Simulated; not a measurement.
# YbMg2Bi2 (P-3m1): equation of state

The task here is to estimate one member of a computed series from the others.

Computed with an electronic-structure code (DFT PBE, scalar-relativistic, plane waves, PAW, unless a step's input says otherwise).

### Starting point

The structure is trigonal, space group P-3m1 (No. 164). Conventional cell: a = 4.794 Å, b = 4.794 Å, c = 7.645 Å, α = 90.00°, β = 90.00°, γ = 120.00°. Around Yb (site symmetry -3m) lie 6 Bi at 3.31 Å. Mg (site symmetry 3m) has 4 Bi at 2.95 to 3.01 Å in its first shell of neighbours. Bi (site symmetry 3m) has 4 Mg at 2.95 to 3.01 Å and 3 Yb at 3.31 Å in its first shell of neighbours.

As a file:

```
Yb Mg Bi
1.0
     4.79386    0.00000    0.00000
    -2.39693    4.15161    0.00000
     0.00000    0.00000    7.64463
Yb Mg Bi
1 2 2
Direct
  0.00000 0.00000 0.00000
  0.66667 0.33333 0.63056
  0.33333 0.66667 0.36944
  0.66667 0.33333 0.23722
  0.33333 0.66667 0.76278
```

An earlier run at PBE left this cell at 30.429 Å³/atom and 0.00 GPa (8×8×4 mesh).

Volume factors to run: 0.980, 1.020, 0.960, 1.040, 1.070, 1.100, 0.945.

The first run:

Contents of input.yaml:

```yaml
crystal:
  lattice:
    - [4.7616879642, 0.0, 0.0]
    - [-2.3808439821, 4.1237427419, 0.0]
    - [0.0, 0.0, 7.5933228295]
  atoms:
    - { symbol: Yb, position: [0.0, 0.0, 0.0] }
    - { symbol: Mg, position: [0.6666666667, 0.3333333333, 0.6305613224] }
    - { symbol: Mg, position: [0.3333333333, 0.6666666667, 0.3694386776] }
    - { symbol: Bi, position: [0.6666666667, 0.3333333333, 0.2372162239] }
    - { symbol: Bi, position: [0.3333333333, 0.6666666667, 0.7627837761] }
basis:
  ecutwfc: 420
  ecutrho_ratio: 4
kpoints:
  mp_grid: { grid: [8, 8, 4] }
hamiltonian:
  xc: pbe
scf:
  occupations: { method: gaussian, width: 0.05 }
output:
  forces: true
  stress: true
  eigenvalues: true
relax:
  f_tol: 0.01
  max_steps: 40
  cell: { stress_tol: 0.1, fix: [volume] }
```

Run with:

```sh
dft run input.yaml --threads 4 --pin off --max-ram 7168MiB --backend cpu --events-out ev --progress --plain --runs-dir out
```

Steps of the session up to this table: At 0.980 of the relaxed volume; Scaling the volume by 1.020; Volume × 0.960; At 1.040 of the relaxed volume; At 1.070 of the relaxed volume; Volume × 1.100; Volume × 0.945.

One of the session's tables, all rows but one given; the rest of the session is left out.

It belongs to the step «Energy and pressure against volume». 

```
volume (Å³/atom)  energy (meV/atom)  pressure (GPa)
          28.755              11.21            2.27
          29.212               5.75            1.58
          29.820               1.37            0.74
          30.429               0.00            0.00
          31.038                  ?               ?
          31.646               5.07           -1.28
          32.559              14.68           -2.07
          33.472              28.44           -2.74
```

**Question.** Estimate the row for volume (Å³/atom) = 31.038.

Worked estimate for «energy (meV/atom)». A straight line through the neighbours (30.429, 0.00) and (31.646, 5.07) gives 0.00 + (5.07 − 0.00) × (31.038 − 30.429) / (31.646 − 30.429) = 2.54; a parabola fitted to 4 rows on both sides gives 1.38.

As computed: energy (meV/atom): 1.32; pressure (GPa): -0.68. In «energy (meV/atom)» the line misses by +1.22 and the parabola by +0.06.

Wall-clock times with 5 atoms in the input, where recorded: PBE fixed-volume relaxation (7 runs), 18 to 21 s each; PBE single point, 36 s. They ran on 4 threads of Arm Neoverse V2. This isn't a like-for-like benchmark. The hosts were shared, and the program was a development build.
